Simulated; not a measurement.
The system is NbB2.

```
Nb B
1.0
     3.08600    0.00000    0.00000
    -1.54300    2.67255    0.00000
     0.00000    0.00000    3.30600
Nb B
1 2
Direct
  0.00000 0.00000 0.00000
  0.66667 0.33333 0.50000
  0.33333 0.66667 0.50000
```

| Property | Result |
| --- | --- |
| Program | unnamed code |
| Task | relaxation of cell and atoms |
| Functional | r2SCAN |
| Potentials or basis | built-in PAW |
| Cutoff | 500 eV (not typed: the program's choice for these potentials) |
| k mesh | 10 × 10 × 8 |
| Occupations | fermi-dirac, width 0.05 eV |
| Spin | no spin polarisation |

At the start: volume 9.09 Å³/atom.

How do energy, volume and symmetry change on relaxing?

It ends after 5 steps and the volume is 9.23 Å³/atom (+1.6 %); space group P6/mmm (No. 191, to 0.05 Å).

The path:
```csv
step,energy change (eV),largest force (eV/Å),volume (Å³)
1,0.0000,0.0000,27.27
2,-0.0057,0.0000,27.77
3,-0.0061,0.0000,27.70
4,-0.0061,0.0000,27.70
5,-0.0063,0.0000,27.70
```

Final structure:
```
Nb B
1.0
     3.10155    0.00000    0.00000
    -1.55077    2.68602    0.00000
     0.00000    0.00000    3.32448
Nb B
1 2
Cartesian
  0.0000 0.0000 0.0000
  1.5508 0.8953 1.6622
  0.0000 1.7907 1.6622
```

Caveat: the plane-wave basis is chosen anew once the cell has moved, so the energies of steps on either side of that aren't comparable; the PAW data sets come from PBE, with cores solved anew for the run's functional, which leaves a small shift of forces and pressure.

Timing: the r2SCAN cell relaxation behind this (3 atoms in its input) took 9 s of wall time on 2 threads of Arm Neoverse V2, with a peak memory of 0.39 GiB. The command was `dft run input.yaml --threads 2 --pin off --max-ram 5632MiB --backend cpu --events-out ev --progress --plain --runs-dir out`. The host was shared, so the time is rough. The program was a development build.
